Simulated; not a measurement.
# Varying the input for CoSi₂

All trials start from this input:

```yaml
crystal:
  lattice:
    - [0.0, 2.6825, 2.6825]
    - [2.6825, 0.0, 2.6825]
    - [2.6825, 2.6825, 0.0]
  atoms:
    - { symbol: Co, position: [0.0, 0.0, 0.0], spin: 3.0 }
    - { symbol: Si, position: [0.25, 0.25, 0.25] }
    - { symbol: Si, position: [0.75, 0.75, 0.75] }
basis:
  ecutwfc: 420
kpoints:
  mp_grid: { grid: [6, 6, 6] }
hamiltonian:
  xc: pbe
scf:
  occupations: { method: gaussian, width: 0.1 }
  lower_state_search: "off"
output:
  forces: true
  stress: true
  eigenvalues: true
  populations: true
magnetization:
  spin_polarized: true
```

Command:

```bash
dft run input.yaml --threads 1 --pin off --max-ram 1331MiB --backend cpu --events-out ev --progress --plain --runs-dir out
```

The run converges in 13 SCF iterations on 16 irreducible k-points: pressure -0.47 GPa, no gap, cell moment 0.00 μB. It warns that the starting moments were lost.

The inputs are trials, many of them unsound on purpose. Their numbers show the effect of the settings and aren't properties of the material. Each trial's input is given as a difference from the reference's; energies are extrapolated to zero smearing where there is one, and pressure is positive in compression. Charged cells sit in a uniform background, and their pressures hang on that convention.

Trial 1:

```diff
 crystal:
   atoms:
-    - { symbol: Co, position: [0.0, 0.0, 0.0], spin: 3.0 }
+    - { symbol: Co, position: [0.0, 0.0, 0.0] }
+total_charge: 0.5
 basis:
+  ecutrho_ratio: 8
 scf:
-  lower_state_search: "off"
 output:
-  populations: true
-magnetization:
-  spin_polarized: true
```

How does this run end?

The run converges in 10 SCF iterations on 16 irreducible k-points: pressure 10.10 GPa (with the neutralising background of the charged cell), no gap.

Trial 2:

```diff
 crystal:
   atoms:
-    - { symbol: Co, position: [0.0, 0.0, 0.0], spin: 3.0 }
+    - { symbol: Co, position: [0.0, 0.0, 0.0] }
+total_charge: -1
 basis:
+  ecutrho_ratio: 5
 kpoints:
-  mp_grid: { grid: [6, 6, 6] }
+  mp_grid: { grid: [4, 4, 4] }
+  band_path: { path: [[0, 0, 0], [0.5, 0, 0], [0.5, 0.5, 0.5]], npoints: 8 }
 scf:
-  occupations: { method: gaussian, width: 0.1 }
-  lower_state_search: "off"
+  occupations: { method: fermi_dirac, width: "300 K" }
+  max_iter: 300
 output:
-  populations: true
-magnetization:
-  spin_polarized: true
```

How does this run end?

The run converges in 10 SCF iterations on 8 irreducible k-points: pressure -16.72 GPa (with the neutralising background of the charged cell), no gap.

Trial 3:

```diff
 crystal:
   atoms:
-    - { symbol: Co, position: [0.0, 0.0, 0.0], spin: 3.0 }
+    - { symbol: Co, position: [0.0, 0.0, 0.0] }
 basis:
-  ecutwfc: 420
+  ecutrho_ratio: 6
 kpoints:
-  mp_grid: { grid: [6, 6, 6] }
+  mp_grid: { grid: [7, 5, 1] }
 hamiltonian:
+  dispersion: none
 scf:
-  occupations: { method: gaussian, width: 0.1 }
-  lower_state_search: "off"
+  occupations: { method: cold, width: 0.029 }
+  n_extra_bands: 2
+  max_iter: 30
+  convergence: { dr2_threshold: "1e-9 eV" }
 output:
-  populations: true
-magnetization:
-  spin_polarized: true
```

What does the program give?

The run converges in 8 SCF iterations on 18 irreducible k-points: pressure 6.78 GPa, largest force 1.867 eV/Å, no gap. It warns that the SCF threshold is loose for the stress; that the mesh lowers the symmetry.

Trial 4:

```diff
 crystal:
   atoms:
-    - { symbol: Co, position: [0.0, 0.0, 0.0], spin: 3.0 }
+    - { symbol: Co, position: [0.0, 0.0, 0.0], spin: 1.0 }
 basis:
-  ecutwfc: 420
+  ecutwfc: "12 Ha"
```

What happens?

The run converges in 15 SCF iterations on 16 irreducible k-points: energy 70.1 meV per atom above the reference, pressure -0.01 GPa, no gap, cell moment 0.00 μB. It warns that the cutoff lies under the recommended one, 420 eV for these potentials; that the starting moments were lost.

Trial 5:

```diff
 crystal:
   atoms:
-    - { symbol: Co, position: [0.0, 0.0, 0.0], spin: 3.0 }
+    - { symbol: Co, position: [0.0, 0.0, 0.0] }
 scf:
-  lower_state_search: "off"
+  n_extra_bands: 0
+  max_iter: 60
 output:
-  eigenvalues: true
-  populations: true
+  eigenvalues: false
-magnetization:
-  spin_polarized: true
```

How does this run end?

The program refuses the input:

```text
Error: inconsistent input (scf.n_extra_bands, scf.occupations.method): n_bands = 13 leaves no empty band above the 13 bands per channel that the deck's 25 electrons occupy, and the occupations search for the Fermi level (a smearing at a finite width, or tetrahedra): a level found among occupied bands alone can fill a metal as an insulator …
```

Next try, with these keys changed back:

```diff
 scf:
-  n_extra_bands: 0
```

The run converges in 6 SCF iterations on 16 irreducible k-points: the reference's energy to 0.01 meV per atom, pressure -0.47 GPa.

Trial 6:

```diff
 crystal:
   atoms:
-    - { symbol: Co, position: [0.0, 0.0, 0.0], spin: 3.0 }
+    - { symbol: Co, position: [0.0, 0.0, 0.0] }
 basis:
-  ecutwfc: 420
+  ecutwfc: 360
 kpoints:
-  mp_grid: { grid: [6, 6, 6] }
+  mp_grid: { grid: [1, 3, 5] }
+  band_path: { path: [VBM, CBM], npoints: 5 }
 scf:
-  lower_state_search: "off"
+  mixing: { beta: 0.062, ndim: 1, preconditioner: ldos }
+  max_iter: 84
 output:
-  populations: true
-magnetization:
-  spin_polarized: true
```

What happens?

The run converges in 59 SCF iterations on 8 irreducible k-points: energy 973 meV per atom above the reference, pressure 3.71 GPa, largest force 1.763 eV/Å, no gap. It warns that the cutoff lies under the recommended one, 420 eV for these potentials; that the mesh lowers the symmetry.

Run times: 7 of the runs behind this (PBE single point; inputs of 3 atoms) took 1.9 to 25 s of wall time each (median 3.6 s), on one thread (processor not recorded). The program was a development build.
